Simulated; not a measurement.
NiPt$_{3}$: a fit and a missing row

NiPt$_{3}$, Pm-3m, a = 3.852 Å. The structure is a Materials Project entry; whether it is the stable form wasn't checked. The program: r2SCAN, PAW, 500 eV, Γ-centred 12×12×12 mesh on 4 atoms, Gaussian smearing 0.10 eV; collinear spin, largest moment 1.0 μB. Symmetry fixes shape and atoms, so the cell is only scaled; pressure is positive in compression.

| V (Å³/atom) | P (GPa) |
| --- | --- |
| 12.571 | 44.21 |
| 13.000 | 29.80 |
| 13.428 | 17.86 |
| 13.857 | 8.03 |
| 14.286 | 0.00 |
| 14.714 | -6.73 |
| 15.143 | ? |
| 15.714 | -18.28 |

**Question.** Take V0 = 14.286 Å³/atom, fit the third-order Birch–Murnaghan form to the other rows, and predict the missing pressure.

**Answer.** With the Eulerian strain f = ½[(V0/V)^(2/3) − 1] and y = P/[3f(1 + 2f)^(5/2)], the form is the line y = B0 + 1.5 B0 (B0′ − 4) f. Rows (f, y): 0.04450, 267.6; 0.03245, 261.6; 0.02108, 254.7; 0.01027, 247.7; -0.00974, 241.9; -0.03077, 232.1. Means f = 0.01130, y = 250.93; Σ(Δf)² = 0.003859, ΣΔfΔy = 1.801; the slope is their ratio. y = 245.7 + 466.8 f GPa, so B0 = 245.7 GPa and B0′ = 4 + 2 × (466.8)/(3 × 245.7) = 5.27. At V = 15.143, f = -0.01905, y = 236.81 and P = -12.28 GPa. The run gave -12.32 GPa, so the fit is 0.04 GPa too high, within the rms miss on the fitted rows (0.10 GPa). Note that the largest moment runs from 0.73 to 1.16 μB along the series.

The largest moment runs from 0.73 to 1.16 μB along the series, so B0 and B0′ hold the change of the moment too.

The state reached may not be the lowest one. Spin–orbit coupling is left out, which can shift energies with elements as heavy as these.

Wall times with 4 atoms in the input, where recorded: r2SCAN single point (6 runs), 2.4 to 3.2 min each; r2SCAN cell relaxation, 6.5 min. They ran on one thread of Arm Neoverse V2 or Intel Xeon Platinum 8375C (Ice Lake). Launch command: `dft run input.yaml --threads 1 --pin off --max-ram 2560MiB --backend cpu --events-out ev --progress --plain --runs-dir out`. This isn't a like-for-like benchmark. The hosts were shared, so the times are rough. The program was a development build.
